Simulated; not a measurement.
The cell is COD entry 9008620, as deposited and not checked against the literature; nothing was relaxed. The listed cell was then made from it by scaling, straining or moving an atom.

An input for CsCl: DFT, PBE, PAW with the program's default frozen-core files, scalar-relativistic.

```yaml
crystal:
  lattice:
    - [0.0, 3.5456354316, 3.4398]
    - [3.5456354316, 0.0, 3.4398]
    - [3.5456354316, 3.5456354316, 0.0]
  atoms:
    - { symbol: Cs, position: [0.0, 0.0, 0.0] }
    - { symbol: Cl, position: [0.5, 0.5, 0.5] }
kpoints:
  mp_grid: { grid: [6, 6, 6] }
scf:
  occupations: { method: fermi_dirac, width: 0.02 }
hamiltonian:
  xc: pbe
  pseudopotentials: { kind: paw }
output:
  forces: true
  stress: true
  eigenvalues: true
  efg: { contact_densities: true }
```

The results part of the log:

```
SCF 1 converged in 6 iterations: F = -6754.222878 eV  dr2 = 7.43e-8
  greatest PAW one-centre occupation: 0.925 electrons in one spin orbital (limit 2), on the Cs atom at site 0 (counted from 0), in its partial waves of l = 0
SCF converged after 6 iterations
Free energy (F): -6754.222878 eV
Harris-Foulkes:  -6754.222878 eV  (|F-HF|=6.22e-8)
Internal energy: -6754.222878 eV  (E = F + TS)
E sigma→0 (E₀):  -6754.222878 eV
Fermi energy:    3.609041 eV
--- Per-component energies (eV) ---
  E_band       = -79.953109
  E_kinetic    = 304.300614
  E_local      = -537.926996  (includes V_loc(G=0)·N_el)
  E_nonlocal   = 58.538623
  E_hartree    = 181.266140
  E_xc         = -282.498384
  E_vxc        = -249.799231  (∫ρ·V_xc dr)
  E_paw        = -5726.007253  (= ΣΔE_a)
  E_vpaw       = -17.594199  (= ΣTr[D̂ρ^β])
  E_aug_tail   = 0.000089  (compensation charges beyond the density's cutoff)
  E_ewald      = -751.895709
  E_smearing   = -0.000000  (= −TS)
  E_closure    = 0.000000  (closes the sum)
  Σ components = -6754.222878   (vs F -6754.222878, Δ=0.00e0)
--- Forces (eV/Å), atoms counted from 1 ---
  atom   1  Cs     0.00000000    -0.00000000     0.00000000
  atom   2  Cl     0.00000000    -0.00000000     0.00000000
  max |Σ_I F_I| component: 6.31e-30 eV/Å
--- Stress (GPa, compression-positive) ---
        0.082289       0.000000       0.000000
        0.000000       0.082289       0.000000
        0.000000       0.000000       0.896158
  P = ⅓ Tr σ = 0.3536 GPa (3.536 kbar)
--- PAW observables at the nuclei: V_zz in 10²¹ V/m², potentials from the cell's mean, atoms counted from 1 ---
  atom   1  Cs V_zz =    -2.133945   η = 0.0000   by run symmetry: allowed
            electrostatic potential = -9371.604535 V   contact ρ = 1900602.936252 e/Å³
  atom   2  Cl V_zz =    -0.370570   η = 0.0000   by run symmetry: allowed
            electrostatic potential = -1774.388391 V   contact ρ = 24093.909489 e/Å³
--- Band table (eV; the first three rows and the last of 30) ---
  k-point 0: bands = ["-17.8333", "-10.7713", "-4.5663", "-4.5521", "-4.5521", "1.0704", "1.0704", "1.1294", "6.0104", "8.0838", "8.0838", "8.2446"]
  k-point 1: bands = ["-17.8252", "-10.7858", "-4.5844", "-4.5600", "-4.5589", "0.9082", "0.9890", "1.0148", "6.5726", "8.0168", "8.3851", "8.4823"]
  k-point 2: bands = ["-17.8087", "-10.8150", "-4.6403", "-4.5722", "-4.5557", "0.6079", "0.8306", "0.8353", "7.7185", "8.2043", "9.1750", "9.2434"]
  k-point 29: bands = ["-17.7898", "-10.7769", "-4.9725", "-4.7280", "-4.7280", "1.0920", "1.0920", "1.1512", "6.6071", "8.4603", "10.0557", "10.2782"]
```

Run time: the run behind this (2 atoms in its input) took 3.7 s of wall time on one thread (processor not recorded). The program was a development build.
